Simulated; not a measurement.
# Li2O: the effect of functional

The system is Li2O.

```
CELL_PARAMETERS angstrom
0.00000 2.35747 2.35747
2.35747 0.00000 2.35747
2.35747 2.35747 0.00000
ATOMIC_POSITIONS crystal
O 0.00000 0.00000 0.00000
Li 0.25000 0.25000 0.25000
Li 0.75000 0.75000 0.75000
```

The cell comes from a database or a generator and needn't be the stable form of this composition.

The cell isn't the ideal one: volume scaled by 1.04.

Alike in all runs:

- Program: an electronic-structure code
- Task: single point
- Potentials or basis: all-electron LAPW, scalar-relativistic
- Basis error allowed: 0.002 eV/atom
- k mesh: 10 × 10 × 10
- Occupations: fermi-dirac, width 0.05 eV
- Spin: no spin polarisation

Task: One run gave: gap on the mesh 4.70 eV; pressure -10.1 GPa. Which functional did it use?
A. r2SCAN
B. PBEsol
C. LDA

Result: C.

```tsv
functional	cutoff	gap on the mesh (eV)	pressure (GPa)
LDA	246 eV (chosen from the basis error)	4.70	-10.1
PBEsol	246 eV (chosen from the basis error)	4.72	-6.2
r2SCAN	247 eV (chosen from the basis error)	5.51	-6.7
```

A k mesh can miss the band edges.

Runs at the PBE level aren't shown here.

Wall times with 3 atoms in the input: LDA single point, 1.3 s; PBEsol single point, 1.3 s; r2SCAN single point, 1.6 s. They ran on 2 threads of Intel Xeon 6975P-C (Granite Rapids). Each time covers all that its run computed. The hosts were shared, so the times are rough. The program was a development build.
